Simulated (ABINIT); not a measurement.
# TaN (Fm-3m) in ABINIT: reference runs

Reference runs on TaN: the cell as given and a disturbed copy.

All numbers are computed with ABINIT 10.8.3 (patched build); they aren't measurements. Logs are shortened: lines on timing, memory, paths and dates and some standing lists are left out, and cuts for length are marked. The log counts tension as positive stress, the text compression.

## (1) The crystal as given

The structure is cubic, space group Fm-3m (No. 225). The conventional cell has a = 4.423 Å, b = 4.423 Å, c = 4.423 Å, α = 90.00°, β = 90.00°, γ = 90.00°. Ta (site symmetry m-3m) has 6 N at 2.21 Å as nearest neighbours. N (site symmetry m-3m) is surrounded by 6 Ta at 2.21 Å.

The cell comes from a database or a generator and needn't be the stable form of this composition.

## (2) Single point, PBE

run.abi

```
# Pseudopotentials
pp_dirpath "./"
pseudos "Ta.GGA_PBE-JTH.xml, N.GGA_PBE-JTH.xml"

# Structure
acell 3.1272829774 3.1272829774 3.1272829774 Angstrom
rprim
     0.0000000000     0.7071067812     0.7071067812
     0.7071067812     0.0000000000     0.7071067812
     0.7071067812     0.7071067812     0.0000000000
ntypat 2
znucl 73 7
natom 2
typat 1 2
xred
     0.5000000000     0.5000000000     0.5000000000
     0.0000000000     0.0000000000     0.0000000000

# Plane-wave basis
ecut 707.496042 eV
pawecutdg 48.0
pawxcdev 0

# k points
kptopt 1
ngkpt 10 10 10
nshiftk 1
shiftk 0.0 0.0 0.0

# Exchange and correlation
ixc 11

# Bands and occupations
nband 13
occopt 3
tsmear 0.05 eV

# SCF cycle
nstep 100
tolvrs 1.0e-9

# Output
iomode 3
prtwf 0
prteig 0
prtebands 0
enunit 2
prtden 1
prtvha 1
prtvclmb 1
prtpot 1
```

Potentials or basis: JTH PAW PBE v2.0.

Run with:

```
$ abinit run.abi > log 2>&1
```

run.abo:

```text
.Version 10.8.3 of ABINIT
 Symmetries : space group Fm -3 m (#225); Bravais cF (face-center cubic)
================================================================================
 Values of the parameters that define the memory need of the present run
     intxc =       0    ionmov =       0      iscf =      17    lmnmax =      18
     lnmax =       6     mgfft =      30  mpssoang =       3    mqgrid =    3001
     natom =       2  nloc_mem =       2    nspden =       1   nspinor =       1
    nsppol =       1      nsym =      48    n1xccc =       1    ntypat =       2
    occopt =       3   xclevel =       2
       mpw =         938          nfft =       27000          nkpt =          47
 PAW method is used; the additional fine FFT grid is defined by:
   mgfftf=        40    nfftf =     64000
================================================================================
================================================================================

--------------------------------------------------------------------------------
------------- Echo of variables that govern the present computation ------------
--------------------------------------------------------------------------------
 -outvars: echo values of preprocessed input variables --------
            acell      5.9097083455E+00  5.9097083455E+00  5.9097083455E+00 Bohr
              amu      1.80947900E+02  1.40067400E+01
             ecut      2.60000000E+01 Hartree
           enunit           2
              ixc          11
         kptrlatt       10    0    0      0   10    0      0    0   10
          kptrlen      5.90970835E+01
            natom           2
            nband          13
            ngfft          30      30      30
          ngfftdg          40      40      40
             nkpt          47
            nstep         100
             nsym          48
           ntypat           2
           occopt           3
        pawecutdg      4.80000000E+01 Hartree
         pawxcdev           0
        prtebands           0
           prteig           0
           prtpot           1
         prtvclmb           1
           prtvha           1
            prtwf           0
            rprim      0.0000000000E+00  7.0710678120E-01  7.0710678120E-01
                       7.0710678120E-01  0.0000000000E+00  7.0710678120E-01
                       7.0710678120E-01  7.0710678120E-01  0.0000000000E+00
          spgroup         225
           tolvrs      1.00000000E-09
           tsmear      1.83746611E-03 Hartree
            typat      1  2
           useylm           1
           xangst      2.2113230001E+00  2.2113230001E+00  2.2113230001E+00
                       0.0000000000E+00  0.0000000000E+00  0.0000000000E+00
            xcart      4.1787948460E+00  4.1787948460E+00  4.1787948460E+00
                       0.0000000000E+00  0.0000000000E+00  0.0000000000E+00
             xred      5.0000000000E-01  5.0000000000E-01  5.0000000000E-01
                       0.0000000000E+00  0.0000000000E+00  0.0000000000E+00
            znucl       73.00000    7.00000

================================================================================

 chkinp: Checking input parameters for consistency.

================================================================================
== DATASET  1 ==================================================================

--- !DatasetInfo
iteration_state: {dtset: 1, }
dimensions: {natom: 2, nkpt: 47, mband: 13, nsppol: 1, nspinor: 1, nspden: 1, mpw: 938, }
cutoff_energies: {ecut:  26.0, pawecutdg:  48.0, }
electrons: {nelect:   1.80000000E+01, charge:   0.00000000E+00, occopt:   3.00000000E+00, tsmear:   1.83746611E-03, }
meta: {optdriver: 0, ionmov: 0, optcell: 0, iscf: 17, paral_kgb: 0, }
...

 Exchange-correlation functional for the present dataset will be:
  GGA: Perdew-Burke-Ernzerhof functional - ixc=11
  J.P.Perdew, K.Burke, M.Ernzerhof, PRL 77, 3865 (1996)

 Real(R)+Recip(G) space primitive vectors, cartesian coordinates (Bohr,Bohr^-1):
 R(1)=  0.0000000  4.1787948  4.1787948  G(1)= -0.1196517  0.1196517  0.1196517
 R(2)=  4.1787948  0.0000000  4.1787948  G(2)=  0.1196517 -0.1196517  0.1196517
 R(3)=  4.1787948  4.1787948  0.0000000  G(3)=  0.1196517  0.1196517 -0.1196517
 Unit cell volume ucvol=  1.4594296E+02 bohr^3
 Angles (23,13,12)=  6.00000000E+01  6.00000000E+01  6.00000000E+01 degrees

 Coarse grid specifications (used for wave-functions):

 getcut: wavevector=  0.0000  0.0000  0.0000  ngfft=  30  30  30
         ecut(hartree)=     26.000   => boxcut(ratio)=   2.21404

 getcut : COMMENT -
  Note that boxcut > 2.2 ; recall that boxcut=Gcut(box)/Gcut(sphere) = 2
  is sufficient for exact treatment of convolution.
  Such a large boxcut is a waste : you could raise ecut
  e.g. ecut=   31.862819 Hartrees makes boxcut=2

[... 58 lines left out ...]
  sigma(2 2)=  5.30937204E-05  sigma(3 1)=  0.00000000E+00
  sigma(3 3)=  5.30937204E-05  sigma(2 1)=  0.00000000E+00

--- !ResultsGS
iteration_state: {dtset: 1, }
comment   : Summary of ground state results
lattice_vectors:
- [  0.0000000,   4.1787948,   4.1787948, ]
- [  4.1787948,   0.0000000,   4.1787948, ]
- [  4.1787948,   4.1787948,   0.0000000, ]
lattice_lengths: [   5.90971,    5.90971,    5.90971, ]
lattice_angles: [ 60.000,  60.000,  60.000, ] # degrees, (23, 13, 12)
lattice_volume:   1.4594296E+02
convergence: {deltae: -2.856E-12, res2:  1.607E-10, residm:  3.560E-05, diffor: null, }
etotal    :  -6.90634029E+01
entropy   :   0.00000000E+00
fermie    :   2.25852018E-01
cartesian_stress_tensor: # hartree/bohr^3
- [  5.30937204E-05,   0.00000000E+00,   0.00000000E+00, ]
- [  0.00000000E+00,   5.30937204E-05,   0.00000000E+00, ]
- [  0.00000000E+00,   0.00000000E+00,   5.30937204E-05, ]
pressure_GPa:  -1.5621E+00
xred      :
- [  5.0000E-01,   5.0000E-01,   5.0000E-01, Ta]
- [  0.0000E+00,   0.0000E+00,   0.0000E+00,  N]
cartesian_forces: # hartree/bohr
- [ -0.00000000E+00,  -0.00000000E+00,  -0.00000000E+00, ]
- [ -0.00000000E+00,  -0.00000000E+00,  -0.00000000E+00, ]
force_length_stats: {min:   0.00000000E+00, max:   0.00000000E+00, mean:   0.00000000E+00, }
...

 Integrated electronic density in atomic spheres:
 ------------------------------------------------
 Atom  Sphere_radius  Integrated_density
    1        2.41973         10.70341523
    2        1.20497          2.54416895

================================================================================

 ----iterations are completed or convergence reached----

 Mean square residual over all n,k,spin=   19.817E-08; max=  35.601E-06
 reduced coordinates (array xred) for    2 atoms
       0.500000000000      0.500000000000      0.500000000000
       0.000000000000      0.000000000000      0.000000000000
 rms dE/dt=  0.0000E+00; max dE/dt=  0.0000E+00; dE/dt below (all hartree)
    1       0.000000000000      0.000000000000      0.000000000000
    2       0.000000000000      0.000000000000      0.000000000000

 cartesian coordinates (angstrom) at end:
    1      2.21132300005087     2.21132300005087     2.21132300005087
    2      0.00000000000000     0.00000000000000     0.00000000000000

 cartesian forces (hartree/bohr) at end:
    1     -0.00000000000000    -0.00000000000000    -0.00000000000000
    2     -0.00000000000000    -0.00000000000000    -0.00000000000000
 frms,max,avg= 0.0000000E+00 0.0000000E+00   0.000E+00  0.000E+00  0.000E+00 h/b

 cartesian forces (eV/Angstrom) at end:
    1     -0.00000000000000    -0.00000000000000    -0.00000000000000
    2     -0.00000000000000    -0.00000000000000    -0.00000000000000
 frms,max,avg= 0.0000000E+00 0.0000000E+00   0.000E+00  0.000E+00  0.000E+00 e/A
 length scales=  5.909708345499  5.909708345499  5.909708345499 bohr
              =  3.127282977400  3.127282977400  3.127282977400 angstroms
 Fermi (or HOMO) energy (hartree) =   0.22585   Average Vxc (hartree)=  -0.48907
 Eigenvalues (hartree) for nkpt=  47  k points:
 kpt#   1, nband= 13, wtk=  0.00100, kpt=  0.0000  0.0000  0.0000 (reduced coord)
  -2.33308   -1.09144   -1.09144   -1.09144   -0.46250    0.08618    0.08618    0.08618
   0.14910    0.14910    0.14910    0.22713    0.22713
      occupation numbers for kpt#   1
   2.00000    2.00000    2.00000    2.00000    2.00000    2.00000    2.00000    2.00000
   2.00000    2.00000    2.00000    0.66660    0.66660
 prteigrs : prtvol=0 or 1, do not print more k-points.

 Fermi (or HOMO) energy (eV) =   6.14575   Average Vxc (eV)= -13.30820
 Eigenvalues (   eV  ) for nkpt=  47  k points:
 kpt#   1, nband= 13, wtk=  0.00100, kpt=  0.0000  0.0000  0.0000 (reduced coord)
 -63.48641  -29.69952  -29.69952  -29.69952  -12.58516    2.34519    2.34519    2.34519
   4.05728    4.05728    4.05728    6.18041    6.18041
 prteigrs : prtvol=0 or 1, do not print more k-points.

--- !EnergyTerms
iteration_state     : {dtset: 1, }
comment             : Components of total free energy in Hartree
kinetic             :  1.20291779808452E+01
hartree             :  8.12524983587702E+00
xc                  : -1.09183876033025E+01
Ewald energy        : -6.16881514529893E+01
psp_core            :  9.86716770708278E+00
local_psp           : -1.14077452701504E+01
PAW spherical_terms : -1.50705054237369E+01
internal            : -6.90631942263741E+01
'-kT*entropy'       : -2.16311967688140E-04
total_energy        : -6.90634105383418E+01
total_energy_eV     : -1.87931113962357E+03
...

--- !EnergyTermsDC
iteration_state     : {dtset: 1, }
comment             : '"Double-counting" decomposition of free energy'
band_energy         : -1.19322322060908E+01
Ewald energy        : -6.16881514529893E+01
psp_core            :  9.86716770708278E+00
xc_dc               : -1.17672798135147E+01
PAW spherical_terms :  6.45730915207363E+00
internal            : -6.90631866134383E+01
'-kT*entropy'       : -2.16311967688140E-04
total_energy_dc     : -6.90634029254060E+01
total_energy_dc_eV  : -1.87931093246504E+03
...

--- !EnergyTermsWithPAWCore
iteration_state     : {dtset: 1, }
comment             : 'Components of total free energy, including PAW core contributions'
Total energy        : -1.56597399268445E+04
Total energy DC     : -1.56597399192315E+04
Total energy (eV)   : -4.26123231660975E+05
Total energy DC (eV): -4.26123231453817E+05
...

 Cartesian components of stress tensor (hartree/bohr^3)
  sigma(1 1)=  5.30937204E-05  sigma(3 2)=  0.00000000E+00
  sigma(2 2)=  5.30937204E-05  sigma(3 1)=  0.00000000E+00
  sigma(3 3)=  5.30937204E-05  sigma(2 1)=  0.00000000E+00

-Cartesian components of stress tensor (GPa)         [Pressure= -1.5621E+00 GPa]
- sigma(1 1)=  1.56207118E+00  sigma(3 2)=  0.00000000E+00
- sigma(2 2)=  1.56207118E+00  sigma(3 1)=  0.00000000E+00
- sigma(3 3)=  1.56207118E+00  sigma(2 1)=  0.00000000E+00

== END DATASET(S) ==============================================================
================================================================================

 -outvars: echo values of variables after computation  --------
            acell      5.9097083455E+00  5.9097083455E+00  5.9097083455E+00 Bohr
           etotal     -6.9063402925E+01
            fcart     -0.0000000000E+00 -0.0000000000E+00 -0.0000000000E+00
                      -0.0000000000E+00 -0.0000000000E+00 -0.0000000000E+00
            rprim      0.0000000000E+00  7.0710678120E-01  7.0710678120E-01
                       7.0710678120E-01  0.0000000000E+00  7.0710678120E-01
                       7.0710678120E-01  7.0710678120E-01  0.0000000000E+00
           strten      5.3093720411E-05  5.3093720411E-05  5.3093720411E-05
                       0.0000000000E+00  0.0000000000E+00  0.0000000000E+00
           xangst      2.2113230001E+00  2.2113230001E+00  2.2113230001E+00
                       0.0000000000E+00  0.0000000000E+00  0.0000000000E+00
             xred      5.0000000000E-01  5.0000000000E-01  5.0000000000E-01
                       0.0000000000E+00  0.0000000000E+00  0.0000000000E+00
 Calculation completed.
```

Wall time 16 s (1 thread of AMD EPYC 9R45 (Zen 5), shared host); peak memory 0.13 GiB.

What came out:

```yaml
Free_energy: -1879.3109 eV
Pressure: -1.6 GPa
Band_gap_on_the_k_mesh: none (metal or under the smearing width)
Valence_electrons_inside_the_program's_atomic_spheres: Ta 10.70; N 2.54
```

The run has no spin-orbit coupling, so splittings on Ta are missing.

## (3) Equation of state, PBE

run.abi

```
ndtset 7
getwfk -1
scalecart1 3*0.9795861087
scalecart2 3*0.9864848297
scalecart3 3*0.9932883884
scalecart4 3*1.0000000000
scalecart5 3*1.0066227096
scalecart6 3*1.0131594038
scalecart7 3*1.0196128224

pp_dirpath "./"
pseudos "Ta.GGA_PBE-JTH.xml, N.GGA_PBE-JTH.xml"

acell 3.1272829774 3.1272829774 3.1272829774 Angstrom
rprim
     0.0000000000     0.7071067812     0.7071067812
     0.7071067812     0.0000000000     0.7071067812
     0.7071067812     0.7071067812     0.0000000000
ntypat 2
znucl 73 7
natom 2
typat 1 2
xred
     0.5000000000     0.5000000000     0.5000000000
     0.0000000000     0.0000000000     0.0000000000

ecut 26.0
pawecutdg 48.0
pawxcdev 0

kptopt 1
ngkpt 10 10 10
nshiftk 1
shiftk 0.0 0.0 0.0

ixc 11

nband 13
occopt 3
tsmear 0.00183747

nstep 100
tolvrs 1.0e-9

iomode 3
prtwf 1
prtden 0
prteig 0
prtebands 0
```

Potentials or basis: JTH PAW PBE v2.0.

Run with:

```
$ abinit run.abi > log 2>&1
```

It took 65 s on 1 thread of AMD EPYC 9R45 (Zen 5), shared host; peak memory 0.15 GiB.

Results (log left out):

- Equilibrium volume: 10.77 Å³/atom
- Bulk modulus: 331 GPa
- Pressure derivative of the bulk modulus: 4.5

Energy against volume, from the lowest point:
| volume (Å³/atom) | energy (meV/atom) |
| --- | --- |
| 10.164 | 38.57 |
| 10.381 | 15.18 |
| 10.597 | 2.68 |
| 10.813 | 0.00 |
| 11.030 | 6.09 |
| 11.246 | 20.03 |
| 11.462 | 41.01 |

Caveat: pressures at fixed basis lie under the slope of the energies. The run has no spin-orbit coupling, so splittings on Ta are missing.

## (4) Single point, PBE (atoms moved at random, drawn with an rms of 0.05 Å)

run.abi

```
# Pseudopotentials
pp_dirpath "./"
pseudos "Ta.GGA_PBE-JTH.xml, N.GGA_PBE-JTH.xml"

# Structure
acell 3.1272829774 3.1272829774 3.1272829774 Angstrom
rprim
     0.0000000000     0.7071067812     0.7071067812
     0.7071067812     0.0000000000     0.7071067812
     0.7071067812     0.7071067812     0.0000000000
ntypat 2
znucl 73 7
natom 2
typat 1 2
xred
     0.5135260000     0.4842130000     0.5289790000
    -0.0129020000    -0.0147020000     0.0156950000
chkprim 0
chksymtnons 0
tolsym 1.0e-6

# Plane-wave basis
ecut 26.0
pawecutdg 48.0
pawxcdev 0

# k points
kptopt 1
ngkpt 10 10 10
nshiftk 1
shiftk 0.0 0.0 0.0

# Exchange and correlation
ixc 11

# Bands and occupations
nband 13
occopt 3
tsmear 0.05 eV

# SCF cycle
nstep 100
tolvrs 1.0e-9

# Output
iomode 3
prtwf 0
prtden 0
prteig 0
prtebands 0
```

Potentials or basis: JTH PAW PBE v2.0.

Run with:

```
$ abinit run.abi > log 2>&1
```

run.abo:

```text
.Version 10.8.3 of ABINIT
 Symmetries : space group P1 (#  1); Bravais aP (primitive triclinic)
================================================================================
 Values of the parameters that define the memory need of the present run
     intxc =       0    ionmov =       0      iscf =      17    lmnmax =      18
     lnmax =       6     mgfft =      30  mpssoang =       3    mqgrid =    3001
     natom =       2  nloc_mem =       2    nspden =       1   nspinor =       1
    nsppol =       1      nsym =       1    n1xccc =       1    ntypat =       2
    occopt =       3   xclevel =       2
       mpw =         938          nfft =       27000          nkpt =         504
 PAW method is used; the additional fine FFT grid is defined by:
   mgfftf=        40    nfftf =     64000
================================================================================
================================================================================

--------------------------------------------------------------------------------
[... 262 lines left out ...]
- sigma(2 2)= -1.72560688E+00  sigma(3 1)=  7.69991667E-02
- sigma(3 3)= -1.11064655E-02  sigma(2 1)=  1.79461495E-01

== END DATASET(S) ==============================================================
================================================================================

 -outvars: echo values of variables after computation  --------
            acell      5.9097083455E+00  5.9097083455E+00  5.9097083455E+00 Bohr
           etotal     -6.9061851903E+01
            fcart     -4.0521285878E-03 -1.3268766828E-02 -8.5160706371E-03
                       4.0521285878E-03  1.3268766828E-02  8.5160706371E-03
            rprim      0.0000000000E+00  7.0710678120E-01  7.0710678120E-01
                       7.0710678120E-01  0.0000000000E+00  7.0710678120E-01
                       7.0710678120E-01  7.0710678120E-01  0.0000000000E+00
           strten      3.2182824921E-05 -5.8652185632E-05 -3.7750108850E-07
                       1.0990288539E-05  2.6171484819E-06  6.0997722346E-06
           xangst      2.2404947731E+00  2.3053152842E+00  2.2063231987E+00
                       2.1958437391E-03  6.1762251391E-03 -6.1041360093E-02
             xred      5.1352600000E-01  4.8421300000E-01  5.2897900000E-01
                      -1.2902000000E-02 -1.4702000000E-02  1.5695000000E-02
 Calculation completed.
```

Wall time 2.6 min (1 thread of AMD EPYC 9R45 (Zen 5), shared host); peak memory 0.33 GiB.

Results:

```yaml
Free_energy: -1879.2687 eV
Pressure: 0.3 GPa
Largest_force: 0.837 eV/Å
Band_gap_on_the_k_mesh: none (metal or under the smearing width)
Valence_electrons_inside_the_program's_atomic_spheres: Ta 10.71; N 2.60
```

Forces on the atoms (eV/Å):
```
Ta  -0.208 -0.682 -0.438
N    0.208  0.682  0.438
```

Spin-orbit coupling is left out, which matters for the levels of Ta.

## (5) Summary

```csv
task,cell,gap on the mesh (eV),pressure (GPa)
single point,as given,none,-1.6
equation of state,as given,-,-
single point,"atoms moved at random, drawn with an rms of 0.05 Å",none,0.3
```

Alike in all rows: level PBE; potentials or basis JTH PAW PBE v2.0; no spin polarisation; k mesh 10 × 10 × 10; cutoff (eV) 707; smearing fermi-dirac 0.05 eV.

Caveats: pressures at fixed basis lie under the slope of the energies (some runs).

Total energies depend on the potentials used, so only differences within one code and one set of settings carry meaning.
